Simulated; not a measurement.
The cell is OH₃Cl (R3m) from a database of computed structures; cell and atoms were relaxed with r2SCAN+rVV10. The symmetry is R3m (No. 160, trigonal); conventional cell a = 4.827 Å, c = 8.074 Å, 10.86 Å³ an atom. H has 1 O at 1.01 Å and 1 Cl at 1.93 Å; Cl has 3 H at 1.93 Å; O has 3 H at 1.01 Å.

```
H Cl O
1.0
     2.41341    1.39338    2.69120
    -2.41341    1.39338    2.69120
     0.00000   -2.78677    2.69120
H Cl O
3 1 1
Direct
  0.64397 0.30004 0.30004
  0.30004 0.64397 0.30004
  0.30004 0.30004 0.64397
  0.00412 0.00412 0.00412
  0.45582 0.45582 0.45582
```

4 runs of the program on this cell differ in the functional (and in the settings that go with it). Levels are in eV from each run's valence top; v1 is the last filled band, c1 the first empty one.

Run A, mean stress +2.8 GPa (compression positive):
```
point     v2     v1    c1    c2
    Γ  -0.50   0.00  5.40  9.10
    T  -1.30  -1.30  8.00  9.78
   H₂  -1.12  -0.74  8.10  8.89
```

Run B, mean stress +0.8 GPa (compression positive):
```
point     v2     v1    c1     c2
    Γ  -0.48   0.00  6.83  10.52
    T  -1.33  -1.33  9.51  11.46
   H₂  -1.15  -0.79  9.71  10.37
```

Run C, mean stress +0.8 GPa (compression positive):
```
point     v2     v1     c1     c2
    Γ  -0.48   0.00   7.57  11.28
    T  -1.35  -1.35  10.27  12.23
   H₂  -1.16  -0.80  10.48  11.13
```

Run D, mean stress +0.5 GPa (compression positive):
```
point     v2     v1    c1     c2
    Γ  -0.49   0.00  6.00   9.69
    T  -1.31  -1.31  8.56  10.48
   H₂  -1.12  -0.75  8.75   9.45
```

**Question.** Match the runs to PBE, r2SCAN, HSE06, PBE0.

**Answer.** A is PBE, B is HSE06, C is PBE0, D is r2SCAN. In order of the gap: PBE 5.40, r2SCAN 6.00, HSE06 6.83, PBE0 7.57 eV.

(Simulation; spin polarisation is off.)

The stress of a hybrid is loosely converged in these runs.

The meshes of the hybrids are coarse, so their gaps aren't converged to the digits shown.

Timing: 6 timed runs behind this (inputs of 5 atoms) needed 2.7 to 27 s of wall time each (median 14 s), on 4 threads of Arm Neoverse V1. Among them: PBE band structure, 2.7 s; r2SCAN single point, 5 s; PBE0 single point, 14 s; HSE06 single point, 15 s; r2SCAN+rVV10 relaxation, 27 s. Launch command: `dft run input.yaml --threads 4 --pin off --max-ram 5529MiB --backend cpu --events-out ev --progress --plain --runs-dir out`. The times give a sense of scale, and aren't a controlled comparison. The hosts were shared, so the times are rough. The program was a development build.
